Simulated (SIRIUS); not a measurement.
**MnBr2 under changes of volume**

One of the cells (26.597 Å³/atom); the others are scaled copies at fixed shape and fractional positions:

```xyz
3
Lattice="3.8453 0.0000 0.0000 -1.9226 3.3301 0.0000 0.0000 0.0000 6.2310" Properties=species:S:1:pos:R:3 pbc="T T T"
Br    1.9226    1.1100    4.6732
Br    0.0000    2.2201    1.5577
Mn    0.0000    0.0000    0.0000
```

- Program: SIRIUS 7.12.0
- Functional: PBE
- Potentials or basis: all-electron FP-LAPW
- Cutoff: 183 eV
- Basis: apw+lo standard
- k mesh: 8 × 8 × 5
- Occupations: fermi-dirac, width 0.05 eV
- Spin: collinear spin, ferromagnetic start
- Starting moments: [0.0, 0.0, 4.0] μB

```csv
volume (Å³/atom),energy over the lowest point (meV/atom),gap on the mesh (eV)
24.511,28.75,1.09
25.032,16.28,1.17
25.554,7.64,1.25
26.597,0.00,1.39
27.118,?,?
27.640,3.23,1.50
```

Q: What does the run at 27.118 Å³/atom give?

A: Energy over the lowest point 0.35 meV/atom; gap on the mesh 1.45 eV.

Worked out: A Birch-Murnaghan fit of order 3 (a polynomial in V^(-2/3)) to the other rows has its minimum at 26.77 Å³/atom with B0 = V·E''(V) = 41 GPa and B' = 4.7 at fixed shape and positions, which overstates the stiffness. It gives 0.41 meV/atom at 27.118 Å³/atom, against the run's 0.35. A parabola through the other rows of the gap, of slope 2.95 eV per unit of ln V there, gives 1.45 eV, against the run's 1.45.

Energies are extrapolated to zero smearing.

Caveats: an odd mesh through Γ misses points on the zone boundary, where band edges often lie; this functional lacks dispersion, which binds the layers, so the pressure and a relaxed spacing across them are unreliable. Spin-orbit coupling on Br is left out.

Run times: 6 timed runs behind this (PBE equation of state; inputs of 3 atoms) took 2.9 to 3.8 min of wall time each (median 3.5 min), on 2 threads of Arm Neoverse V1. The hosts were shared, so the times are rough.
